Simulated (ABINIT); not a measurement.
Si, 2 atoms in the cell. The structure is cubic, space group Fd-3m (No. 227). The conventional cell has a = 5.444 Å, b = 5.444 Å, c = 5.444 Å, α = 90.00°, β = 90.00°, γ = 90.00°. Si (site symmetry -43m) is surrounded by 4 Si at 2.36 Å. 

- Program: ABINIT 10.8.3 (patched build)
- Task: G0W0 quasiparticle levels
- Functional: LDA
- Potentials or basis: PseudoDojo NC SR LDA v0.4.1 standard
- Cutoff: 327 eV
- k mesh: 6 × 6 × 6
- Occupations: fixed
- Spin: no spin polarisation
- Cutoff of the screening (Ha): 6.5
- Bands in the sums: 84
- Wave-function cutoff in the screening (Ha): 12
- Frequency treatment: Hybertsen-Louie plasmon pole

Potentials or basis: PseudoDojo NC SR LDA v0.4.1 standard.

Launch:

```console
$ abinit run.abi > log 2>&1
```

Hardware: 1 thread of Intel(R) Xeon(R) Processor @ 2.70GHz, on a shared host.

Task: How long does it take, and how much memory?

Result: It took 12 min on 1 thread of Intel(R) Xeon(R) Processor @ 2.70GHz, on a shared host, peak memory 0.29 GiB. Counts: scf iterations 7, mpi ranks 1, k points 16, bands 92, plane waves 555.
